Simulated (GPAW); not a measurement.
# Ba (Fm-3m) in GPAW: notebook

Aim: see how the results for Ba move with the level of theory and the settings. Levels: r2SCAN+D3(BJ), PBE, revPBE+D3(BJ). Tasks: equation of state, band structure, qha.

All numbers are computed with GPAW 26.7.0; they aren't measurements. Logs are shortened: lines on timing, memory, paths and dates and some standing lists are left out, and cuts for length are marked. The log counts tension as positive stress, the text compression.

## 1. The structure

Symmetry: Fm-3m, No. 225, cubic system. Conventional cell: a = 6.465 Å, b = 6.465 Å, c = 6.465 Å, α = 90.00°, β = 90.00°, γ = 90.00°.

This isn't the form of Ba at room conditions, which is bcc.

## 2. Equation of state, r2SCAN+D3(BJ)

Input file run.py:

```python
import spglib
from ase import Atoms
from ase.calculators.mixing import SumCalculator
from ase.eos import EquationOfState
from ase.io import Trajectory, read
from ase.units import GPa
from dftd3.ase import DFTD3
from gpaw import GPAW, PW

atoms = read('Ba.cif')
cell, positions, numbers = spglib.find_primitive(
    (atoms.cell[:], atoms.get_scaled_positions(), atoms.numbers), symprec=1e-4)
atoms = Atoms(numbers, cell=cell, scaled_positions=positions, pbc=True)

traj = Trajectory('eos.traj', 'w')
volumes, energies = [], []
for x in [0.94, 0.96, 0.98, 1.0, 1.02, 1.04, 1.06]:
    a = atoms.copy()
    a.set_cell(atoms.cell * x**(1 / 3), scale_atoms=True)
    calc = GPAW(mode=PW(600),
                xc='MGGA_X_R2SCAN+MGGA_C_R2SCAN',
                kpts={'size': (7, 7, 7), 'gamma': True},
                occupations={'name': 'fermi-dirac', 'width': 0.05},
                nbands=12,
                convergence={'density': 1e-05, 'energy': 1e-05},
                maxiter=150,
                txt=f'eos-{x:.2f}.txt')
    a.calc = SumCalculator([calc, DFTD3(method='r2scan', damping='d3bj')])
    energies.append(a.get_potential_energy())
    volumes.append(a.get_volume())
    p = -a.get_stress()[:3].mean() / GPa
    calc.write(f'eos-{x:.2f}.gpw')
    traj.write(a)
    print(f'{x:.2f} {volumes[-1]:10.4f} A^3 {energies[-1]:14.6f} eV {p:9.3f} GPa', flush=True)

v0, e0, B = EquationOfState(volumes, energies, eos='birchmurnaghan').fit()
print(f'V0 = {v0:.4f} A^3, E0 = {e0:.6f} eV, B0 = {B / GPa:.2f} GPa')
```

Input file Ba.cif:

```cif
data_Ba
_cell_length_a 6.46533001
_cell_length_b 6.46533001
_cell_length_c 6.46533001
_cell_angle_alpha 90.00000000
_cell_angle_beta 90.00000000
_cell_angle_gamma 90.00000000
_space_group_name_H-M_alt 'Fm-3m'
_space_group_name_Hall '-F 4 2 3'
_space_group_IT_number 225
loop_
_space_group_symop_operation_xyz
'x,y,z'
'-x,-y,-z'
'-y,x,z'
'y,-x,-z'
'-x,-y,z'
'x,y,-z'
'y,-x,z'
'-y,x,-z'
'x,-y,-z'
'-x,y,z'
'-y,-x,-z'
'y,x,z'
'-x,y,-z'
'x,-y,z'
'y,x,-z'
'-y,-x,z'
'z,x,y'
'-z,-x,-y'
'z,-y,x'
'-z,y,-x'
'z,-x,-y'
'-z,x,y'
'z,y,-x'
'-z,-y,x'
'-z,x,-y'
'z,-x,y'
'-z,-y,-x'
'z,y,x'
'-z,-x,y'
'z,x,-y'
'-z,y,x'
'z,-y,-x'
'y,z,x'
'-y,-z,-x'
'x,z,-y'
'-x,-z,y'
'-y,z,-x'
'y,-z,x'
'-x,z,y'
'x,-z,-y'
'-y,-z,x'
'y,z,-x'
'-x,-z,-y'
'x,z,y'
'y,-z,-x'
'-y,z,x'
'x,-z,y'
'-x,z,-y'
'x,y+1/2,z+1/2'
'-x,-y+1/2,-z+1/2'
'-y,x+1/2,z+1/2'
[... 62 lines left out ...]
'-z+1/2,-x,-y+1/2'
'z+1/2,-y,x+1/2'
'-z+1/2,y,-x+1/2'
'z+1/2,-x,-y+1/2'
'-z+1/2,x,y+1/2'
'z+1/2,y,-x+1/2'
'-z+1/2,-y,x+1/2'
'-z+1/2,x,-y+1/2'
'z+1/2,-x,y+1/2'
'-z+1/2,-y,-x+1/2'
'z+1/2,y,x+1/2'
'-z+1/2,-x,y+1/2'
'z+1/2,x,-y+1/2'
'-z+1/2,y,x+1/2'
'z+1/2,-y,-x+1/2'
'y+1/2,z,x+1/2'
'-y+1/2,-z,-x+1/2'
'x+1/2,z,-y+1/2'
'-x+1/2,-z,y+1/2'
'-y+1/2,z,-x+1/2'
'y+1/2,-z,x+1/2'
'-x+1/2,z,y+1/2'
'x+1/2,-z,-y+1/2'
'-y+1/2,-z,x+1/2'
'y+1/2,z,-x+1/2'
'-x+1/2,-z,-y+1/2'
'x+1/2,z,y+1/2'
'y+1/2,-z,-x+1/2'
'-y+1/2,z,x+1/2'
'x+1/2,-z,y+1/2'
'-x+1/2,z,-y+1/2'
'x+1/2,y+1/2,z'
'-x+1/2,-y+1/2,-z'
'-y+1/2,x+1/2,z'
'y+1/2,-x+1/2,-z'
'-x+1/2,-y+1/2,z'
'x+1/2,y+1/2,-z'
'y+1/2,-x+1/2,z'
'-y+1/2,x+1/2,-z'
'x+1/2,-y+1/2,-z'
'-x+1/2,y+1/2,z'
'-y+1/2,-x+1/2,-z'
'y+1/2,x+1/2,z'
'-x+1/2,y+1/2,-z'
'x+1/2,-y+1/2,z'
'y+1/2,x+1/2,-z'
'-y+1/2,-x+1/2,z'
'z+1/2,x+1/2,y'
'-z+1/2,-x+1/2,-y'
'z+1/2,-y+1/2,x'
'-z+1/2,y+1/2,-x'
'z+1/2,-x+1/2,-y'
'-z+1/2,x+1/2,y'
'z+1/2,y+1/2,-x'
'-z+1/2,-y+1/2,x'
'-z+1/2,x+1/2,-y'
'z+1/2,-x+1/2,y'
'-z+1/2,-y+1/2,-x'
'z+1/2,y+1/2,x'
'-z+1/2,-x+1/2,y'
'z+1/2,x+1/2,-y'
'-z+1/2,y+1/2,x'
'z+1/2,-y+1/2,-x'
'y+1/2,z+1/2,x'
'-y+1/2,-z+1/2,-x'
'x+1/2,z+1/2,-y'
'-x+1/2,-z+1/2,y'
'-y+1/2,z+1/2,-x'
'y+1/2,-z+1/2,x'
'-x+1/2,z+1/2,y'
'x+1/2,-z+1/2,-y'
'-y+1/2,-z+1/2,x'
'y+1/2,z+1/2,-x'
'-x+1/2,-z+1/2,-y'
'x+1/2,z+1/2,y'
'y+1/2,-z+1/2,-x'
'-y+1/2,z+1/2,x'
'x+1/2,-z+1/2,y'
'-x+1/2,z+1/2,-y'
loop_
_atom_site_label
_atom_site_type_symbol
_atom_site_symmetry_multiplicity
_atom_site_Wyckoff_symbol
_atom_site_fract_x
_atom_site_fract_y
_atom_site_fract_z
_atom_site_occupancy
Ba1 Ba 4 a 0.0000000000 0.0000000000 0.0000000000 1
```

Potentials or basis: GPAW PAW data sets (gpaw-data 1.2.1), pw.

Command:

```
> OMP_NUM_THREADS=1 python run.py
```

What it wrote:

```text
__  _  _
 | _ |_)|_||  |
 |__||  | ||/\| - 26.7.0

Input parameters:
  mode=PW(ecut=600.0),
  convergence={'density': 1e-05, 'energy': 1e-05},
  kpts=MonkhorstPack(size=(7, 7, 7), gamma=True),
  maxiter=150,
  nbands=12,
  occupations=Occupations(name='fermi-dirac', width=0.05),
  xc=XC(name='MGGA_X_R2SCAN+MGGA_C_R2SCAN')

Diagonalizing LCAO Hamiltonian
Converting LCAO to pw mode

       Ba

Atoms  # Å, Bohr magnetons
|   | symbol |        x |        y |        z |    initial magnetic moments |
|---|--------|----------|----------|----------|-----------------------------|
| 0 |     Ba | 0.000000 | 0.000000 | 0.000000 | ( 0.0000,  0.0000,  0.0000) |

Unit cell  # Å
| periodic |        x |        y |        z |  lengths |    angles |
|----------|----------|----------|----------|----------|-----------|
|      yes | 0.000000 | 3.166674 | 3.166674 | 4.478353 | 60.000000 |
|      yes | 3.166674 | 0.000000 | 3.166674 | 4.478353 | 60.000000 |
|      yes | 3.166674 | 3.166674 | 0.000000 | 4.478353 | 60.000000 |

Number of symmetries: 48
Symmetry operations  # r_c * U_cc + t_c -> r_c
|    | kind |            matrix            |
|----|------|------------------------------|
|  0 |  σ   |  1, 0, 0,  1, 0,-1,  1,-1, 0 |
|  1 |  C2  |  1, 0, 0,  1,-1, 0,  1, 0,-1 |
|  2 |  E   |  1, 0, 0,  0, 1, 0,  0, 0, 1 |
|  3 |  σ   |  1, 0, 0,  0, 0, 1,  0, 1, 0 |
|  4 |  C4  |  1, 0,-1,  1, 0, 0,  1,-1, 0 |
|  5 |  S6  |  1, 0,-1,  1,-1, 0,  1, 0, 0 |
|  6 |  σ   |  1, 0,-1,  0, 1,-1,  0, 0,-1 |
|  7 |  C3  |  1, 0,-1,  0, 0,-1,  0, 1,-1 |
|  8 |  S6  |  1,-1, 0,  1, 0, 0,  1, 0,-1 |
|  9 |  C4  |  1,-1, 0,  1, 0,-1,  1, 0, 0 |
| 10 |  C3  |  1,-1, 0,  0,-1, 1,  0,-1, 0 |
| 11 |  σ   |  1,-1, 0,  0,-1, 0,  0,-1, 1 |
| 12 |  σ   |  0, 1, 0,  1, 0, 0,  0, 0, 1 |
| 13 |  C4  |  0, 1, 0,  0, 1,-1, -1, 1, 0 |
| 14 |  C3  |  0, 1, 0,  0, 0, 1,  1, 0, 0 |
| 15 |  S6  |  0, 1, 0, -1, 1, 0,  0, 1,-1 |
| 16 |  C2  |  0, 1,-1,  1, 0,-1,  0, 0,-1 |
| 17 |  σ   |  0, 1,-1,  0, 1, 0, -1, 1, 0 |
| 18 |  S4  |  0, 1,-1,  0, 0,-1,  1, 0,-1 |
| 19 |  C4  |  0, 1,-1, -1, 1, 0,  0, 1, 0 |
| 20 |  C3  |  0, 0, 1,  1, 0, 0,  0, 1, 0 |
| 21 |  σ   |  0, 0, 1,  0, 1, 0,  1, 0, 0 |
| 22 |  S6  |  0, 0, 1,  0,-1, 1, -1, 0, 1 |
| 23 |  C4  |  0, 0, 1, -1, 0, 1,  0,-1, 1 |
| 24 |  S4  |  0, 0,-1,  1, 0,-1,  0, 1,-1 |
| 25 |  C3  |  0, 0,-1,  0, 1,-1,  1, 0,-1 |
| 26 |  C2  |  0, 0,-1,  0,-1, 0, -1, 0, 0 |
| 27 |  S6  |  0, 0,-1, -1, 0, 0,  0,-1, 0 |
| 28 |  S4  |  0,-1, 1,  1,-1, 0,  0,-1, 0 |
| 29 |  C4  |  0,-1, 1,  0, 0, 1, -1, 0, 1 |
| 30 |  C2  |  0,-1, 1,  0,-1, 0,  1,-1, 0 |
| 31 |  σ   |  0,-1, 1, -1, 0, 1,  0, 0, 1 |
| 32 |  C3  |  0,-1, 0,  1,-1, 0,  0,-1, 1 |
| 33 |  S6  |  0,-1, 0,  0, 0,-1, -1, 0, 0 |
| 34 |  S4  |  0,-1, 0,  0,-1, 1,  1,-1, 0 |
| 35 |  C2  |  0,-1, 0, -1, 0, 0,  0, 0,-1 |
| 36 |  C2  | -1, 1, 0,  0, 1, 0,  0, 1,-1 |
| 37 |  S6  | -1, 1, 0,  0, 1,-1,  0, 1, 0 |
| 38 |  S4  | -1, 1, 0, -1, 0, 1, -1, 0, 0 |
| 39 |  C3  | -1, 1, 0, -1, 0, 0, -1, 0, 1 |
| 40 |  S6  | -1, 0, 1,  0, 0, 1,  0,-1, 1 |
| 41 |  C2  | -1, 0, 1,  0,-1, 1,  0, 0, 1 |
| 42 |  C3  | -1, 0, 1, -1, 1, 0, -1, 0, 0 |
| 43 |  S4  | -1, 0, 1, -1, 0, 0, -1, 1, 0 |
| 44 |  C2  | -1, 0, 0,  0, 0,-1,  0,-1, 0 |
| 45 |  i   | -1, 0, 0,  0,-1, 0,  0, 0,-1 |
| 46 |  σ   | -1, 0, 0, -1, 1, 0, -1, 0, 1 |
| 47 |  C2  | -1, 0, 0, -1, 0, 1, -1, 1, 0 |

BZ-sampling:
  Number of BZ points: 343
  Number of IBZ points: 20

  Monkhorst-Pack size: [7, 7, 7]
  Monkhorst-Pack shift: [0, 0, 0]

K-points  # in reciprocal-cell coordinates
|     |                                coordinates |     weight |
|-----|--------------------------------------------|------------|
|   0 | (  0.00000000,   0.00000000,   0.00000000) | 0.00291545 |
|   1 | (  0.14285714,   0.14285714,   0.00000000) | 0.01749271 |
|   2 | (  0.14285714,   0.14285714,   0.14285714) | 0.02332362 |
|   3 | (  0.28571429,   0.14285714,   0.14285714) | 0.03498542 |
|   4 | (  0.28571429,   0.28571429,   0.00000000) | 0.01749271 |
|   5 | (  0.28571429,   0.28571429,   0.14285714) | 0.06997085 |
|   6 | (  0.28571429,   0.28571429,   0.28571429) | 0.02332362 |
|   7 | (  0.42857143,  -0.28571429,  -0.28571429) | 0.03498542 |
|   8 | (  0.42857143,   0.28571429,  -0.42857143) | 0.13994169 |
|   9 | (  0.42857143,   0.28571429,  -0.28571429) | 0.06997085 |
| ... |                                            |            |
|  19 | (  0.42857143,   0.42857143,   0.42857143) | 0.02332362 |

Plane wave coefficients: 2136
Cutoff: 600.0 eV

Spin-components: 1 (collinear spins)
Bands:           12
Projectors:      6
Spin-degeneracy: 2
Datatype:        complex128

Density:
  Valence electrons: 10.0
  Components: 1
  Grid points: [27 27 27]
  Charge: 0.0  # |e|

Potential:
  Grid points: [27 27 27]

species:
  Ba:
    name:    Barium
    Z:       56.0
    valence: 10
    core:    46
    charge:  0.0  # [|e|]
    compensation charges:
      type: gauss
      rc: 0.37  # [Å]
      lmax: 2
    cutoffs:
      filter: 2.06  # [Å]
      core: 2.33  # [Å]
    projectors
    | kind |    occ | energy [eV] | rcut [Å] |
    |------|--------|-------------|----------|
    |   5s |  2.000 |     -33.644 |    1.164 |
    |   6s |  2.000 |      -3.229 |    1.164 |
    |   5p |  6.000 |     -18.744 |    1.164 |
    |    p |        |       0.000 |    1.164 |
    |    d |        |       0.000 |    1.164 |
    |    d |        |      27.211 |    1.164 |

    Using partial waves for Ba as LCAO basis

Reference energy: -221277.842511  # eV

eigensolver:
  PPCG
  Converge bands: occupied
  niter=2

density mixing:
  MSR1-Mixer
  Pratt-step length: 0.05
  Maximum mixing coefficient: 0.75
  Old densities: 10
  SVD Regularization: 0.005
  Good broyden scale: 1.0
  Trust region scale: 1.0
  Backstep threshold: 4.0
  History deletion threshold: 6.0
  Fourier metric: weight=20.0, sigma=0.015

occupation numbers:
  Fermi-Dirac:
    width: 0.0500  # eV

poisson solver:
  ecut: 4800.0  # eV

xc functional:
  name: MGGA_X_R2SCAN+MGGA_C_R2SCAN with 2 nearest neighbor stencil

convergence criteria:
- Maximum integral of absolute [dens]ity change: 1e-05 electrons / valence electron
- Maximum [total energy] change in last 3 cyles: 1e-05 eV / valence electron
- Maximum integral of absolute [eigenst]ate change: 4e-08 eV^2 / valence electron
maximum number of iterations: 150

SCF iterations
|iter     | |      energy | eigst |  dens |
|---------|-|-------------|-------|-------|
|iter:   1| |  -20.610772 | +0.26 |       |
|iter:   2| |  -17.257803 | -0.99 | -1.15 |
|iter:   3| |  -17.170279 | -2.13 | -1.26 |
|iter:   4| |  -17.100663 | -2.34 | -1.46 |
|iter:   5| |  -17.096901 | -3.47 | -1.68 |
|iter:   6| |  -17.096723 | -4.58 | -1.69 |
|iter:   7| |  -17.096455 | -4.87 | -1.82 |
|iter:   8| |  -17.096774 | -4.39 | -1.93 |
|iter:   9| |  -17.096932 | -4.73 | -2.37 |
|iter:  10| |  -17.096942 | -5.51 | -2.80 |
|iter:  11| |  -17.096935c| -7.20 | -4.05 |
|iter:  12| |  -17.096932c| -7.60c| -4.21 |
|iter:  13| |  -17.096932c| -7.64c| -4.52 |
|iter:  14| |  -17.096932c| -8.39c| -4.99 |
|iter:  15| |  -17.096932c| -9.19c| -5.71c|

Converged in 15 steps
Energy contributions relative to reference atoms: (reference = -221277.842511)

Energy contributions:
  Kinetic:         -12.123315
  Coulomb:          14.073523
  Zero:             -0.608553
  External:          0.000000
  Xc:              -18.433408
  Entropy:          -0.010358
  Spinorbit:         0.000000
  ----------------------------
  Free energy:     -17.102110
  Extrapolated:    -17.096932

dipole moment: (-38.282743, -38.282743, -38.282743)  # |e|*Ang

Fermi level: 5.074
Eigenvalues  # (at kpt = [0.000, 0.000, 0.000])
| band index |      eig [eV] | occ [0-2] |
|------------|---------------|-----------|
|          0 |       -24.823 |     2.000 |
|          1 |        -9.422 |     2.000 |
|          2 |        -9.422 |     2.000 |
|          3 |        -9.422 |     2.000 |
|          4 |         2.193 |     2.000 |
|          5 |         7.110 |     0.000 |
|          6 |         7.110 |     0.000 |
|          7 |         7.110 |     0.000 |
|          8 |         8.716 |     0.000 |
|          9 |         8.716 |     0.000 |
|         10 |        11.177 |     0.000 |
|         11 |        13.525 |     0.000 |

No gap
No difference between direct/indirect transitions

Stress tensor  # eV/Ang^3
|         x |         y |         z |
|-----------|-----------|-----------|
| -0.003758 | -0.000000 | -0.000000 |
| -0.000000 | -0.003758 | -0.000000 |
| -0.000000 | -0.000000 | -0.003758 |

# Writing to eos-0.94.gpw (mode='')
```

Run time: 5.2 min. Hardware: 1 thread of Arm Neoverse V2, shared host; peak memory 0.93 GiB.

What came out:

```
Equilibrium volume : 66.13 Å³/atom (rough: see the caveat)
Bulk modulus       : 8.5 GPa (rough)
```

Energy against volume, from the lowest point:
```tsv
volume (Å³/atom)	energy (meV/atom)
63.510	2.87
64.861	0.65
66.212	0.00
67.563	0.79
68.915	2.95
70.266	6.39
71.617	10.96
```

Caveat: the fit is doubtful: noisy points or a state that changes with volume; the PAW data sets were made with another functional, which shifts forces and pressure a little.

## 3. Band structure, PBE, spin-orbit coupling, no magnetisation

Input file run.py:

```python
import numpy as np
from ase.dft.bandgap import bandgap
from ase.io import read, write
from ase.units import Bohr, GPa
from gpaw import GPAW, PW, setup_paths
from gpaw.elf import elf_from_dft_calculation
from gpaw.spinorbit import soc_eigenstates

setup_paths.insert(0, '.')

atoms = read('Ba.cif')

calc = GPAW(mode=PW(600),
            xc='PBE',
            kpts={'size': (7, 7, 7), 'gamma': True},
            occupations={'name': 'fermi-dirac', 'width': 0.05},
            setups={'Ba': 'jth'},
            nbands=-7,
            convergence={'density': 1e-05, 'energy': 1e-05},
            maxiter=150,
            txt='gpaw.txt')
atoms.calc = calc
energy = atoms.get_potential_energy()
forces = atoms.get_forces()
stress = atoms.get_stress()
calc.write('gs.gpw')
write('result.traj', atoms)
print(f'Energy: {energy:.6f} eV')
print('Forces (eV/A):')
print(forces.round(4))
print('Stress (GPa):', (stress / GPa).round(3))
print('Fermi level:', round(calc.get_fermi_level(), 4), 'eV')
print(f'Gap: {bandgap(calc)[0]:.4f} eV, direct: {bandgap(calc, direct=True)[0]:.4f} eV')

# fields on the real-space grid
write('density.cube', atoms, data=calc.get_pseudo_density() * Bohr**3)
write('potential.cube', atoms, data=calc.get_electrostatic_potential())
write('elf.cube', atoms, data=elf_from_dft_calculation(calc).data)

path = atoms.cell.bandpath('GXWKGLUWLK,UX', npoints=80, eps=1e-4)
bs_calc = calc.fixed_density(kpts=path, symmetry='off', nbands=-19,
                             convergence={'bands': 'CBM+6.0', 'eigenstates': 1e-6}, txt='bands.txt')
bs = bs_calc.band_structure()
bs.write('bs.json')
print(f'Gap on the path: {bandgap(bs_calc)[0]:.4f} eV')

soc = soc_eigenstates(bs_calc, theta=0, phi=0)
np.savetxt('soc_bands.dat', soc.eigenvalues(), fmt='%.4f')
mesh = soc_eigenstates('gs.gpw', theta=0, phi=0)
np.savetxt('soc_mesh.dat', mesh.eigenvalues(), fmt='%.4f')
print('Fermi level with spin-orbit coupling:', round(mesh.fermi_level, 4), 'eV')
```

Input file Ba.cif:

```cif
data_Ba
_cell_length_a 4.57167869
_cell_length_b 4.57167869
_cell_length_c 4.57167869
_cell_angle_alpha 60.00000000
_cell_angle_beta 60.00000000
_cell_angle_gamma 60.00000000
_space_group_name_H-M_alt 'P1'
_space_group_name_Hall 'P 1'
_space_group_IT_number 1
loop_
_space_group_symop_operation_xyz
'x,y,z'
loop_
_atom_site_label
_atom_site_type_symbol
_atom_site_symmetry_multiplicity
_atom_site_Wyckoff_symbol
_atom_site_fract_x
_atom_site_fract_y
_atom_site_fract_z
_atom_site_occupancy
Ba1 Ba 1 a 0.0000000000 0.0000000000 0.0000000000 1
```

Potentials or basis: JTH PAW 2.0, PBE, pw.

Command:

```
> OMP_NUM_THREADS=1 python run.py
```

Wall time 43 s (1 thread of Arm Neoverse V2, shared host); peak memory 0.3 GiB.

Results (log left out):

```
Free energy             : -1.7745 eV
Pressure                : -0.2 GPa
Band gap along the path : none (metal or under the smearing width)
```

Levels at the corners of the path, in eV from the Fermi level:
| point | band 7 | band 8 | band 9 | band 10 | band 11 | band 12 | band 13 | band 14 |
| --- | --- | --- | --- | --- | --- | --- | --- | --- |
| Γ | -13.26 | -13.26 | -2.73 | -2.73 | 1.67 | 1.67 | 1.67 | 1.67 |
| X | -13.41 | -13.40 | -0.74 | -0.74 | -0.11 | -0.11 | 1.80 | 1.81 |
| W | -13.45 | -13.45 | -0.05 | -0.05 | 0.60 | 0.60 | 0.71 | 0.71 |
| K | -13.42 | -13.42 | -0.23 | -0.23 | 0.15 | 0.15 | 1.17 | 1.17 |
| Γ | -13.26 | -13.26 | -2.73 | -2.73 | 1.67 | 1.67 | 1.67 | 1.67 |
| L | -13.31 | -13.31 | -0.92 | -0.92 | 0.88 | 0.88 | 1.52 | 1.52 |
| U | -13.42 | -13.42 | -0.23 | -0.23 | 0.15 | 0.15 | 1.17 | 1.17 |
| W | -13.45 | -13.45 | -0.05 | -0.05 | 0.60 | 0.60 | 0.71 | 0.71 |
| L | -13.31 | -13.31 | -0.92 | -0.92 | 0.88 | 0.88 | 1.52 | 1.52 |
| K | -13.42 | -13.42 | -0.23 | -0.23 | 0.15 | 0.15 | 1.17 | 1.17 |
| U | -13.42 | -13.42 | -0.23 | -0.23 | 0.15 | 0.15 | 1.17 | 1.17 |
| X | -13.41 | -13.40 | -0.74 | -0.74 | -0.11 | -0.11 | 1.80 | 1.81 |

Caveat: this set's barium file shifts pressures by 1.5 GPa and gaps by 0.1 eV against other sets; the program truncates these outside data sets; spin-orbit coupling was added after a scalar SCF, so levels and gaps hold it while energy, forces, pressure and moments don't; this program's spin-orbit splittings come out too wide for heavy elements.

[end of part 1 of 2]
